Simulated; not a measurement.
**Polymorphs of Cr2B3**

Computed with DFT PBE, scalar-relativistic, plane waves, PAW. All cells share a 420 eV cutoff and Γ-centred k meshes spaced at most about 0.3 Å⁻¹ (about 0.25 or finer for metals, 2π included). Spin is collinear in cells that carry moments; the others ran without spin or lost their moments.

Energies over the elements count from the elements' standard structures at the same level, with no fitted energy shifts.

Temperature and zero-point effects are left out. Only the structures computed here compete, so a lower one can exist. A magnetic state wasn't ruled out in cells without spin, among them Cmcm, Pmc2_1, P-3m1. The magnetic state reached may not be the lowest.

Invented guesses and database cells were relaxed alike, and ends that match in structure, energy and magnetic state were merged. ΔE counts from the first row. Coordination counts B atoms around Cr (those within 1.25 times the shortest such distance or 1.15 times the sum of covalent radii, 1.27 where that leaves under three; a plus sign parts nearer from farther groups; the shortest distance is added where it exceeds 1.18 times the sum of covalent radii; a slash parts the counts of unlike sites). The ends were matched against large subsets of the Crystallography Open Database and the Materials Project, so a missing match doesn't prove that a structure is unreported.

| # | reached from | type and space group | atoms | Å³/atom | coordination | ΔE (meV/atom) | gap on mesh (eV) | moments | in databases | checks |
| --- | --- | --- | --- | --- | --- | --- | --- | --- | --- | --- |
| 1 | a cell as deposited in COD | Cmcm (No. 63) | 10 | 7.8 | Cr 7/12 | 0 | 0.00 | none | COD | no imaginary mode at Γ (other wave vectors untested) |
| 2 | a relaxed cell, shaken at random and relaxed again | Pmc2_1 (No. 26) | 10 | 10.1 | Cr 6 | 676 | 0.00 | none | no match | - |
| 3 | random cell | P6/mmm (No. 191) | 5 | 10.0 | Cr 6 | 692 | 0.00 | none | no match | - |
| 4 | A-type sesquioxide type (P-3m1) | P-3m1 (No. 164) | 5 | 8.8 | Cr 5+3 | 711 | 0.00 | none | no match | - |
| 5 | random cell | P4mm (No. 99) | 5 | 8.9 | Cr 4/4+4 | 784 | 0.00 | parallel, 0.6 μB, with smaller opposite ones on Cr | no match | - |
| 6 | random cell | P6/mmm (No. 191) | 5 | 12.5 | Cr 6/12 from 3.0 Å | 1258 | 0.00 | opposed, unequal moments (Cr +2.8, Cr -0.6 μB) | no match | - |
| 7 | Mg3P2 type (Pn-3m) | Pn-3m (No. 224) | 10 | 10.5 | Cr 6 | 1356 | 0.00 | parallel, 0.8 μB | no match | - |

The lowest: Space group Cmcm (No. 63), orthorhombic, a = 2.934 Å, b = 18.147 Å, c = 2.945 Å. Cr on its first site is surrounded by 12 B at 2.25–2.35 Å; Cr on its second site has 7 B at 2.11–2.26 Å; B on its first site is surrounded by 3 B at 1.70–1.73 Å and 6 Cr at 2.25–2.27 Å; B on its second site is surrounded by 3 B at 1.73–1.77 Å, 2 Cr at 2.11 Å and 4 Cr at 2.25 Å; around B on its third site lie 2 B at 1.77 Å and 7 Cr at 2.15–2.35 Å. Its energy over the elements is −0.43 eV/atom. It is a structure that the Crystallography Open Database (COD) lists.

Space group Cmcm (No. 63). a = 2.934 Å, b = 18.147 Å, c = 2.945 Å, α = 90.00°, β = 90.00°, γ = 90.00°
| atom | site | symmetry | x | y | z |
| --- | --- | --- | --- | --- | --- |
| Cr | 4c | m2m | 0.0000 | 0.5718 | 0.7500 |
| Cr | 4c | m2m | 0.5000 | 0.7973 | 0.7500 |
| B | 4c | m2m | 0.0000 | 0.9764 | 0.7500 |
| B | 4c | m2m | 0.0000 | 0.8811 | 0.7500 |
| B | 4c | m2m | 0.5000 | 0.6727 | 0.7500 |

The second: Space group Pmc2_1 (No. 26), orthorhombic, a = 3.587 Å, b = 7.203 Å, c = 3.913 Å. Cr on its first site is surrounded by 2 B at 2.08 Å, 4 B at 2.24 Å and 3 Cr at 2.35–2.37 Å; around Cr on its second site lie 6 B at 2.08–2.13 Å and 3 Cr at 2.28–2.37 Å; B on its first site is surrounded by 3 B at 1.81–1.91 Å, 2 Cr at 2.08 Å and 2 Cr at 2.24 Å; B on its second site has 1 B at 1.81 Å, 2 B at 2.03 Å, 2 Cr at 2.08 Å and 2 Cr at 2.24 Å; 1 more site not described. Counting B atoms around Cr, the first has Cr 7/12 and the second has Cr 6. The first holds B–B chains (shortest 1.70 Å); the second holds B–B nets (shortest 1.81 Å). Shaken at random and relaxed again, row 1 came back. Shaken at random and relaxed again, row 3 falls into row 2, 16 meV/atom lower, so it is a saddle point or a shallow minimum. Cells without such a test can be saddle points.

```cif
data_structure
_symmetry_space_group_name_H-M 'Pmc2_1'
_symmetry_Int_Tables_number 26
_cell_length_a 3.5871
_cell_length_b 7.2029
_cell_length_c 3.9128
_cell_angle_alpha 90.000
_cell_angle_beta 90.000
_cell_angle_gamma 90.000
_cell_volume 101.10
loop_
_atom_site_label
_atom_site_type_symbol
_atom_site_symmetry_multiplicity
_atom_site_Wyckoff_symbol
_atom_site_fract_x
_atom_site_fract_y
_atom_site_fract_z
_atom_site_occupancy
Cr1 Cr 2 a 0.00000 0.59097 0.45472 1
Cr2 Cr 2 a 0.00000 0.08175 0.02693 1
B1 B 2 b 0.50000 0.22774 0.04062 1
B2 B 2 b 0.50000 0.46278 0.20348 1
B3 B 2 b 0.50000 0.00562 0.77431 1
```

Some structure types and database cells were kept out of the candidates from the start, so a known form may be missing.
